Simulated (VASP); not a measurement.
HCl: equation of state with PBE

The system is HCl.

```
Cl H
1.0
     0.00000    2.67500    2.85500
     2.51500    0.00000    2.85500
     2.51500    2.67500    0.00000
Cl H
1 1
Cartesian
  2.5150 2.6750 2.8550
  0.0000 0.0000 0.0000
```

| Property | Result |
| --- | --- |
| Program | VASP 6.6.1 |
| Task | equation of state |
| Functional | PBE |
| Potentials or basis | VASP PAW PBE potentials, release 64 (Cl, H) |
| Cutoff | 520 eV |
| k mesh | 9 × 9 × 9 |
| Occupations | fermi-dirac, width 0.05 eV |
| Spin | no spin polarisation |

* Equilibrium volume: outside the volumes run

Energy against volume, from the lowest point:
| volume (Å³/atom) | energy (meV/atom) |
| --- | --- |
| 18.055 | 0.00 |
| 18.439 | 22.24 |
| 18.823 | 44.43 |
| 19.207 | 66.52 |
| 19.592 | 88.47 |
| 19.976 | 110.26 |
| 20.360 | 131.84 |

All runs of the series together: 5.1 min on 1 thread of Intel(R) Xeon(R) Platinum 8488C (Sapphire Rapids), on a shared host.
